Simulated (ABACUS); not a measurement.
**In2Au: equation of state with PBEsol**

The system is In2Au.

```
Au In
1.0
     0.00000    3.25100    3.25100
     3.25100    0.00000    3.25100
     3.25100    3.25100    0.00000
Au In
1 2
Direct
  0.00000 0.00000 0.00000
  0.75000 0.75000 0.75000
  0.25000 0.25000 0.25000
```

- Program: ABACUS 3.10.1
- Task: equation of state
- Functional: PBEsol
- Potentials or basis: PseudoDojo NC SR 0.4.1 PBEsol standard
- Cutoff: 1034 eV
- Density cutoff: 4136 eV
- Basis: plane waves
- k mesh: 7 × 7 × 7
- Occupations: fermi-dirac, width 0.05 eV
- Spin: no spin polarisation
- Radial cutoff of the potentials (pseudo_rcut): 7 bohr
- SCF threshold on the density: 1e-08
- Max SCF steps: 100
- Eigensolver: dav
- Mixing: broyden
- Mixing share: 0.7
- Symmetry key: 1
- Bands: 28

```yaml
Equilibrium_volume: 23.49 Å³/atom
Bulk_modulus: 61 GPa
Pressure_derivative_of_the_bulk_modulus: "6.6 (rough: it moves with the points fitted)"
```

Energy against volume, from the lowest point:
```tsv
volume (Å³/atom)	energy (meV/atom)
21.532	38.81
21.990	21.50
22.448	9.78
22.907	2.88
23.365	0.00
23.823	0.64
24.281	4.54
```

All runs of the series together: 110 s on 4 threads of Intel(R) Xeon(R) Platinum 8259CL CPU @ 2.50GHz (Skylake/Cascade Lake), with other jobs on the host.

The run has no spin-orbit coupling, so splittings on Au are missing. Zero-point motion and thermal expansion aren't in these numbers.
